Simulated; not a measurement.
# AlP: energy against volume in PBE, exact exchange and the RPA

One table from this session's results is given with a row withheld; the runs are named, their logs left out.

Program: an electronic-structure code. PBE orbitals, norm-conserving pseudopotentials, plane waves. No spin polarisation and no zero-point or thermal motion.

**The cell**

The cell was relaxed beforehand with r2SCAN; volume changes: +0 %, -5 %, +5 %, -10 %, +10 %.

Space group P6_3mc (No. 186), hexagonal; a = 3.867 Å, c = 6.352 Å in the conventional setting, 20.56 Å³ an atom. Al has 4 P at 2.37–2.38 Å; P has 4 Al at 2.37–2.38 Å.

The structure in full:

```
CELL_PARAMETERS angstrom
3.86663 0.00000 0.00000
-1.93331 3.34860 0.00000
0.00000 0.00000 6.35185
ATOMIC_POSITIONS crystal
Al 0.33333 0.66667 0.00016
Al 0.66667 0.33333 0.50016
P 0.33333 0.66667 0.37484
P 0.66667 0.33333 0.87484
```

Set-up of the first run:

input.yaml

```yaml
crystal:
  lattice:
    - [3.8666282749, 0.0, 0.0]
    - [-1.9333141375, 3.3485983131, 0.0]
    - [0.0, 0.0, 6.3518502509]
  atoms:
    - { symbol: Al, position: [0.3333333333, 0.6666666667, 0.0001592643] }
    - { symbol: Al, position: [0.6666666667, 0.3333333333, 0.5001592643] }
    - { symbol: P, position: [0.3333333333, 0.6666666667, 0.3748407357] }
    - { symbol: P, position: [0.6666666667, 0.3333333333, 0.8748407357] }
kpoints:
  mp_grid: { grid: [6, 6, 2] }
hamiltonian:
  xc: pbe
  pseudopotentials: { kind: nc }
scf:
  occupations: { method: fixed }
output:
  rpa_energy:
    ecut_chi_ladder: [147, 165, 182, 202, 223]
    long_wavelength: optical_limit
basis:
  ecutwfc: 598.650497
```

Among the steps run: The unscaled cell; Volume -5 %; Volume +5 %; Volume -10 %; Volume +10 %.

One table of the session follows, with a row left open; its other results are not shown here.

Energies in meV/atom from the unscaled cell:

```
volume (Å³/atom)   PBE  exact exchange  EXX+RPA  RPA correlation
          18.505  83.1            89.6     39.6            -50.0
          19.533  23.4            23.6      1.9            -21.7
          20.561   0.0             0.0      0.0              0.0
          21.589     ?               ?        ?                ?
          22.617  31.4            45.6     72.1             26.5
```

Estimate the missing values for volume (Å³/atom) = 21.589.

Worked estimate for «PBE». A straight line through the neighbours (20.561, 0.0) and (22.617, 31.4) gives 0.0 + (31.4 − 0.0) × (21.589 − 20.561) / (22.617 − 20.561) = 15.7; a parabola fitted to 3 rows on both sides gives 2.7.

**Answer.** PBE: 4.8; exact exchange: 9.6; EXX+RPA: 25.5; RPA correlation: 15.9. In «PBE» the line misses by +10.9 and the parabola by -2.1.

Cost: 5 timed runs behind this (inputs of 4 atoms) needed 3.9 to 6.7 min of wall time each (median 5.1 min), on one NVIDIA H100 GPU, with 2 threads of AMD EPYC 7R13 (Zen 3). The hosts were shared with other jobs. The program was a development build.
